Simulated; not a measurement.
**NbIr: one contact scaled**

An exercise on one series of results from a longer session: the logs are not shown, and one member is left open.

Computed with an electronic-structure code (DFT PBE, with the methods named in each step, unless a step's input says otherwise).

2 further runs of the same task are left out: 2 that didn't finish.

**The starting structure**

It takes space group P4/mmm (No. 123, tetragonal). The conventional cell has a = 2.850 Å, b = 2.850 Å, c = 3.861 Å, α = 90.00°, β = 90.00°, γ = 90.00°. Nb (site symmetry 4/mmm) is surrounded by 8 Ir at 2.79 Å and 4 Nb at 2.85 Å. Ir (site symmetry 4/mmm) has 8 Nb at 2.79 Å and 4 Ir at 2.85 Å as nearest neighbours.

Coordinates:

```cif
data_structure
_symmetry_space_group_name_H-M 'P4/mmm'
_symmetry_Int_Tables_number 123
_cell_length_a 2.8503
_cell_length_b 2.8503
_cell_length_c 3.8610
_cell_angle_alpha 90.000
_cell_angle_beta 90.000
_cell_angle_gamma 90.000
_cell_volume 31.37
loop_
_atom_site_label
_atom_site_type_symbol
_atom_site_symmetry_multiplicity
_atom_site_Wyckoff_symbol
_atom_site_fract_x
_atom_site_fract_y
_atom_site_fract_z
_atom_site_occupancy
Nb1 Nb 1 d 0.50000 0.50000 0.50000 1
Ir1 Ir 1 a 0.00000 0.00000 0.00000 1
```

The file gives the conventional cell by its symmetry; the runs use the cell typed in the input.

Atoms are numbered in the order of the input: Nb1, Ir2.

The first run:

Contents of input.yaml:

```yaml
crystal:
  lattice:
    - [2.850347435, 0.0, 0.0]
    - [0.0, 2.850347435, 0.0]
    - [0.0, 0.0, 3.861]
  atoms:
    - { symbol: Nb, position: [0.5, 0.5, 0.5] }
    - { symbol: Ir, position: [0.0, 0.0, 0.0] }
kpoints:
  mp_grid: { grid: [11, 11, 8] }
scf:
  occupations: { method: fermi_dirac, width: 0.05 }
hamiltonian:
  xc: pbe
  pseudopotentials: { kind: all_electron, lapw: { basis_error: 0.001 } }
output:
  forces: true
  stress: true
  eigenvalues: true
  populations: true
```

The run is started by

```console
> dft run input.yaml --threads 1 --pin off --max-ram 2048MiB --backend cpu --events-out ev --progress --plain --runs-dir out
```

Steps of the session up to this table: The bond as given, LAPW; Shortest bond scaled by 1, norm-conserving; Shortest bond scaled by 1.1, LAPW; Shortest bond scaled by 0.94, LAPW; Shortest bond scaled by 0.94, crystal datasets; Shortest bond scaled by 0.82, LAPW; Shortest bond scaled by 0.64, norm-conserving.

One table of the session follows, with a row left open; its other results are not shown here.

```
              method  length (Å)  F from the given length (eV/cell)  force along the bond (eV/Å)  pressure (GPa)  largest force (eV/Å)
                LAPW       2.289                              1.154                        5.323           31.97                 5.450
                LAPW       2.623                              0.110                        1.338            9.06                 1.403
                LAPW       2.791                              0.000                        0.000            6.46                 0.000
                LAPW       3.070                              0.316                       -2.397           13.76                 2.490
                 PAW       1.786                              9.079                       33.646          147.51                33.716
                 PAW       2.289                                  ?                            ?               ?                     ?
                 PAW       2.623                              0.110                        1.336            9.07                 1.401
                 PAW       2.791                              0.000                        0.000            6.47                 0.000
                 PAW       3.070                              0.315                       -2.394           13.77                 2.487
PAW (cutoff 1000 eV)       1.786                                  –                       33.636          147.47                33.706
    crystal datasets       2.623                                  –                        1.338            9.06                 1.403
     norm-conserving       1.786                              9.070                       33.392          146.82                33.463
     norm-conserving       2.791                              0.000                        0.000            6.58                 0.000
```

Q: Estimate the row for PAW, 2.289 from the others.

**Answer.** F from the given length (eV/cell): 1.153; force along the bond (eV/Å): 5.319; pressure (GPa): 31.98; largest force (eV/Å): 5.446.

Limits of these values: Rows by PAW come from runs of the same series that aren't printed here. Warnings in the runs' records: gradients without spin orbit, crystal datasets made.

Cost: 13 timed runs behind this (inputs of 2 atoms) took 3.3 s to 1.7 min of wall time each (median 14 s), on one thread of AMD EPYC 9R45 (Zen 5). The hosts were shared with other jobs. The program was a development build.
